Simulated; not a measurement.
# InGaP2 (R3m): notebook

The runs below take InGaP2 through band structure, with HSE06, PBE0.

Everything below comes from runs of the program. Logs are shortened: lines on timing, memory, paths and dates and some standing lists are left out, and cuts for length are marked.

### 1 The structure

It takes space group R3m (No. 160, trigonal). Conventional cell: a = 4.055 Å, b = 4.055 Å, c = 19.903 Å, α = 90.00°, β = 90.00°, γ = 120.00°. Around In (site symmetry 3m) lie 4 P at 2.52 to 2.58 Å. Ga (site symmetry 3m) is surrounded by 4 P at 2.38 to 2.45 Å. P (site symmetry 3m) has 3 Ga at 2.45 Å and 1 In at 2.58 Å as nearest neighbours. P (site symmetry 3m) has 1 Ga at 2.38 Å and 3 In at 2.52 Å as nearest neighbours.

The cell comes from a database or a generator and needn't be the stable form of this composition.

### 2 Band structure, HSE06

The input, input:

```
crystal:
  lattice:
    - [2.0273717651, 1.1705036343, 6.6343427726]
    - [-2.0273717651, 1.1705036343, 6.6343427726]
    - [0.0, -2.3410072687, 6.6343427726]
  atoms:
    - { symbol: In, position: [0.499753, 0.499753, 0.499753] }
    - { symbol: Ga, position: [0.999781, 0.999781, 0.999781] }
    - { symbol: P, position: [0.370042, 0.370042, 0.370042] }
    - { symbol: P, position: [0.880425, 0.880425, 0.880425] }
hamiltonian:
  xc: hse06
  pseudopotentials: { kind: paw }
kpoints:
  mp_grid: { grid: [6, 6, 6] }
  band_path:
    path:
      - [[0.0, 0.0, 0.0], [0.5, 0.0, 0.0], [0.5, 0.1874185951, -0.1874185951]]
      - [[0.8125814049, 0.5, 0.1874185951], [0.5, 0.5, 0.5], [0.0, 0.0, 0.0], [0.3437092976, 0.0, -0.3437092976]]
      - [[0.6562907024, 0.3437092976, 0.0], [0.5, 0.5, 0.0], [0.6562907024, 0.6562907024, 0.1874185951], [0.5, 0.5, 0.5]]
      - [[0.5, 0.0, 0.0], [0.8125814049, 0.3437092976, 0.3437092976]]
    npoints: 4
scf:
  occupations: { method: fermi_dirac, width: 0.05 }
  n_extra_bands: 10
output:
  forces: true
  stress: true
  eigenvalues: true
  fatbands: false
```

Potentials or basis: built-in PAW.

The log of the run:

```text
Warning: output.stress: scf.convergence.dr2_threshold = 1e-7 eV (the SCF's general default) is looser than the 4e-10 eV advised for a printed stress (1e-10 eV for each atom of the cell: 4). What an SCF threshold leaves in a stress goes as its square root, and in the free energy as the threshold itself, and one threshold admits the most on a small cell: of the crystals measured, under no hybrid functional and no lock of the moments, on runs that ended without the residual-converged pass, on stresses that held no estimate of that error, the worst erred by over 100 MPa in a component at 1e-7 eV an atom and by under 5 at 1e-10. Set scf.convergence.dr2_threshold to 4e-10 eV or tighter. The threshold is an SCF's pass mark: one that does not reach it within its budget of iterations ends unconverged, or closes short of it on a stop that the run arms, and scf.convergence.dr2_threshold's page says what that costs each kind of run
Warning: output.stress: scf.exx.energy_threshold = 1e-6 eV is looser than the 4e-8 eV advised for a stress under a hybrid functional (1e-8 eV for each atom of the cell: 4). Every SCF of the exchange loop can meet its threshold on dr2 while the loop round them stops early: no threshold on dr2 bounds what that leaves in the stress. Set scf.exx.energy_threshold to 4e-8 eV or tighter. The threshold is the loop's pass mark: a loop that does not reach it within its budget of cycles ends unconverged, and scf.exx.energy_threshold's page has the law
basis.fft_grid_basis auto: the FFT boxes are laid along the combinations [[1, 0, -1], [0, 1, -1], [0, 0, 1]] of the cell's own vectors, 4.055, 4.055 and 7.035 Å long. The dense box has 30×30×48 points. Along the cell's own vectors, as sized, it would have 48×48×48, 2.56 times as many. Of the 6 symmetry operations that the crystal satisfies within crystal.symmetry.tolerance (time reversal apart; of a slab, those that keep its plane) the dense box along the cell's own vectors carries 6, and the one as laid loses 4 of those. basis.fft_grid_basis: typed keeps the cell's own vectors: state it where this run's energies or levels are differenced outside the engine with another run's, or held beside a run that keeps those vectors.
scf.n_extra_bands = 10 over 18 filled bands (N_el = 36.0): the run solves 28 bands
GPUs: using 1 of 1 available (devices: 1).
Engine: dft, x86_64-unknown-linux-gnu
Pseudopotentials: kind: paw
Pseudopotential: In, paw, valence charge 13, recommended cutoff 420 eV (normal), In.paw
Pseudopotential: Ga, paw, valence charge 13, recommended cutoff 420 eV (normal), Ga.paw
Pseudopotential: P, paw, valence charge 5, recommended cutoff 420 eV (normal), P.paw
Functional definition: HSE06
  parameter a = 0.25
  parameter omega = 0.11/bohr
  exchange = pbe_x - a*pbe_x_sr(omega) + a*exact_x_sr(omega)
  correlation = pbe_c
device memory: the entry about to start is reckoned to put 1.1 GiB on a device that reports 42.3 GiB free (of which the cap on the GPU budget leaves the run 18.0 GiB)
GPU FFT provider: cuFFT
GPU libraries: cuBLAS 13.8.2, cuFFT 12.4.0, cuSOLVER 12.3.4
Crystal: 4 atoms, lattice volume = 94.462 Å³
Basis set: ecut = 420 eV, 1853 PW (Γ), FFT grids on a1−a3, a2−a3, a3, exchange–correlation on 60×60×96 points (8 copies of the dense FFT grid, shifted against one another)
Bands: 28, of which v1, the nominal top of the filled ones, is band 18 counted from 1 (17 counted from 0)
Symmetry: 6 space group operations
Space group: R3m (ITA 160), of the structure as read, at distance tolerance 4.6e-5 Å
k-points: 32 of 216 (time reversal used)
Non-local potential: In, projectors of the file, l = 0: 2, l = 1: 2, l = 2: 2, l = 3: 2
Non-local potential: Ga, projectors of the file, l = 0: 2, l = 1: 2, l = 2: 3, l = 3: 1
[... 58 lines left out ...]
SCF 3 converged in 5 iterations: F = -10898.948582 eV  dr2 = 1.79e-9
  Residual-converged pass: ⟨swp⟩=3.0  Hψ=1727  notcnv=0  max |occ|·‖R‖ = 6.1e-7 eV (tolerance 6.3e-7 eV)  dr2=1.79e-9  dr2_onsite=1.12e-10  max |Δocc| = 1.2e-15
hybrid outer 2: dexx = +6.687e-7 eV, tail = 1.67e-8 eV, Δε = 2.16e-3 eV (about 6.01e-5 eV left of the loop's levels), ΔF = 5.83e-3 eV/Å (tail 6.84e-4)
device memory: the entry about to start is reckoned to put 0.6 GiB on a device that reports 59.8 GiB free (of which the cap on the GPU budget leaves the run 18.0 GiB)
NSCF: frozen V_eff on 40 k-points, pencils in batches of 32, up to order 124
hybrid SCF converged: 2 outer / 13 inner (+5 warm-up), last move |dexx| = 6.69e-7 eV, tail = 1.67e-8 eV
Stability not checked: this state was not tested for a lower state beside it, because the functional holds exact exchange (a hybrid, or Hartree-Fock), whose exchange loop this test does not read (fock_operator; see scf.lower_state_search)
Free energy (F): -10898.948582 eV
Frozen-core exchange: fock
Harris-Foulkes:  -10898.948582 eV  (|F-HF|=1.19e-9)
Internal energy: -10898.948582 eV  (E = F + TS)
E sigma→0 (E₀):  -10898.948582 eV
Entropy (-TS):   -0.000000 eV (-0.000 meV/atom)
Fermi energy:    6.921088 eV
--- Per-component energies (eV) ---
  E_band       = -190.737595
  E_kinetic    = 496.405504
  E_local      = -3669.256383  (includes V_loc(G=0)·N_el)
  E_nonlocal   = 861.246283
  E_hartree    = 1602.701821
  E_xc         = -325.346209
  E_vxc        = -222.826299  (∫ρ·V_xc dr)
  E_exx        = -96.476937  (= α·E_x^exact, valence–valence)
  E_paw        = -7276.774836  (= ΣΔE_a)
  E_vpaw       = -668.756050  (= ΣTr[D̂ρ^β])
  E_aug_tail   = -0.000082  (compensation charges beyond the density's cutoff)
  E_ewald      = -2491.919914
  E_core_change = 0.472171  (= ΣΔE_core)
  E_smearing   = -0.000000  (= −TS)
  E_closure    = -0.000000  (closes the sum)
  Σ components = -10898.948582   (vs F -10898.948582, Δ=0.00e0)
--- Forces (eV/Å), atoms counted from 1 ---
  atom   1  In     0.00000000     0.00000000    -0.02885828
  atom   2  Ga     0.00000000     0.00000000    -0.01903189
  atom   3  P      0.00000000    -0.00000000     0.09360149
  atom   4  P      0.00000000     0.00000000    -0.04563442
  max |Σ_I F_I| component: 7.69e-5 eV/Å
--- Stress (GPa, compression-positive) ---
       -1.861242       0.000000       0.000000
        0.000000      -1.861242       0.000000
        0.000000       0.000000      -1.868333
  P = ⅓ Tr σ = -1.8636 GPa (-18.636 kbar)
--- Band table (eV; the first three rows and the last of 32) ---
  k-point 0: bands = ["-11.0862", "-11.0395", "-11.0395", "-10.9785", "-10.9785", "-9.7099", "-9.6598", "-9.6598", "-9.5052", "-9.5052", "-6.8116", "-4.8702", "-0.3887", "4.9720", "4.9720", "6.0661", "6.2255", "6.2255", "7.5661", "8.6168", "10.8846", "10.8846", "10.9505", "11.8830", "11.8830", "14.6937", "15.4800", "16.7186"]
  k-point 1: bands = ["-11.0835", "-11.0446", "-11.0342", "-10.9808", "-10.9777", "-9.7281", "-9.6540", "-9.6428", "-9.5145", "-9.5029", "-6.4975", "-4.6673", "-0.2059", "3.3783", "4.2880", "4.6494", "5.6555", "5.6751", "8.9815", "9.7284", "10.5417", "11.4439", "11.7136", "11.9542", "12.7178", "14.6521", "15.1337", "16.5262"]
  k-point 2: bands = ["-11.0821", "-11.0513", "-11.0246", "-10.9852", "-10.9750", "-9.7783", "-9.6283", "-9.6141", "-9.5297", "-9.4923", "-5.6406", "-4.2809", "-0.1499", "1.7528", "2.3550", "4.1457", "4.4687", "4.8387", "9.1209", "9.9564", "10.8160", "12.4695", "12.5796", "13.0456", "14.1839", "14.3595", "15.1054", "15.7790"]
  k-point 31: bands = ["-11.0858", "-11.0393", "-11.0393", "-10.9784", "-10.9784", "-9.7123", "-9.6602", "-9.6602", "-9.5053", "-9.5053", "-6.2206", "-5.8910", "2.0794", "2.4621", "5.2133", "5.2133", "5.8210", "5.8210", "8.1504", "9.3678", "11.3978", "11.3978", "11.9180", "12.1899", "12.1899", "13.5062", "15.7429", "15.7429"]
```

It took 2.8 min on 1 × NVIDIA H100 80GB HBM3 with 2 threads of AMD EPYC 7R13 (Zen 3), shared host; peak memory 5.2 GiB.

What came out:

| Quantity | Value |
| --- | --- |
| Free energy | -10898.9486 eV |
| Pressure | -1.9 GPa |
| Largest force | 0.094 eV/Å |
| Band gap on the k mesh | 1.34 eV, direct |
| Band gap along the path | 1.34 eV, direct |

Forces in eV/Å, atoms in the order of the input:
```
In   0.000  0.000 -0.029
Ga   0.000  0.000 -0.019
P    0.000  0.000  0.094
P    0.000  0.000 -0.046
```

Levels at the corners of the path, in eV from the valence-band top:
| point | band 15 | band 16 | band 17 | band 18 | band 19 | band 20 | band 21 | band 22 |
| --- | --- | --- | --- | --- | --- | --- | --- | --- |
| Γ | -1.25 | -0.16 | 0.00 | 0.00 | 1.34 | 2.39 | 4.66 | 4.66 |
| L | -3.22 | -3.07 | -2.28 | -1.74 | 2.73 | 3.59 | 5.25 | 5.47 |
| B1 | -3.78 | -3.52 | -2.24 | -1.97 | 3.34 | 3.47 | 5.66 | 6.07 |
| B | -3.78 | -3.52 | -2.24 | -1.97 | 3.34 | 3.47 | 5.66 | 6.07 |
| Z | -1.01 | -1.01 | -0.40 | -0.40 | 1.92 | 3.14 | 5.17 | 5.17 |
| Γ | -1.25 | -0.16 | 0.00 | 0.00 | 1.34 | 2.39 | 4.66 | 4.66 |
| X | -3.93 | -3.43 | -2.34 | -1.96 | 3.11 | 4.34 | 4.98 | 6.05 |
| Q | -3.93 | -3.43 | -2.34 | -1.96 | 3.11 | 4.34 | 4.98 | 6.05 |
| F | -2.71 | -2.68 | -1.17 | -1.09 | 1.98 | 2.36 | 2.75 | 5.50 |
| P1 | -2.76 | -2.62 | -1.79 | -1.22 | 2.27 | 2.76 | 3.09 | 5.33 |
| Z | -1.01 | -1.01 | -0.40 | -0.40 | 1.92 | 3.14 | 5.17 | 5.17 |
| L | -3.22 | -3.07 | -2.28 | -1.74 | 2.73 | 3.59 | 5.25 | 5.47 |
| P | -2.76 | -2.62 | -1.79 | -1.22 | 2.27 | 2.76 | 3.09 | 5.33 |

Caveat: spin-orbit coupling is left out, which moves the levels of the heavy elements; the PAW data sets come from PBE, with cores solved anew for the run's functional, which leaves a small shift of forces and pressure; the thresholds are loose for stress.

### 3 Band structure, PBE0

Changes to input since step 2:

```diff
@@ -11,3 +11,3 @@
 hamiltonian:
-  xc: hse06
+  xc: pbe0
   pseudopotentials: { kind: paw }
```

Potentials or basis: built-in PAW.

Run time: 2.8 min. Hardware: 1 × NVIDIA H100 80GB HBM3 with 2 threads of AMD EPYC 7R13 (Zen 3), shared host; peak memory 5.2 GiB.

It converged, with:

| Item | Value |
| --- | --- |
| Free energy | -10898.6370 eV |
| Pressure | -2.1 GPa |
| Largest force | 0.097 eV/Å |
| Band gap on the k mesh | 1.94 eV, direct |
| Band gap along the path | 1.94 eV, direct |

Forces in eV/Å, atoms in the order of the input:
```
In   0.000  0.000 -0.026
Ga   0.000  0.000 -0.023
P    0.000  0.000  0.097
P    0.000  0.000 -0.047
```

Levels at the corners of the path, in eV from the valence-band top:
```tsv
point	band 16	band 17	band 18	band 19	band 20	band 21
Γ	-0.14	0.00	0.00	1.94	3.03	5.34
L	-3.14	-2.32	-1.78	3.40	4.25	5.96
B1	-3.60	-2.28	-2.01	4.01	4.14	6.36
B	-3.60	-2.28	-2.01	4.01	4.14	6.36
Z	-1.03	-0.42	-0.42	2.56	3.79	5.87
Γ	-0.14	0.00	0.00	1.94	3.03	5.34
X	-3.51	-2.38	-2.00	3.77	5.03	5.66
Q	-3.51	-2.38	-2.00	3.77	5.03	5.66
F	-2.73	-1.19	-1.11	2.63	3.01	3.41
P1	-2.67	-1.82	-1.24	2.92	3.41	3.76
Z	-1.03	-0.42	-0.42	2.56	3.79	5.87
L	-3.14	-2.32	-1.78	3.40	4.25	5.96
P	-2.67	-1.82	-1.24	2.92	3.41	3.76
```

Caveat: spin-orbit coupling is left out, which moves the levels of the heavy elements; the PAW data sets come from PBE, with cores solved anew for the run's functional, which leaves a small shift of forces and pressure; the thresholds are loose for stress.
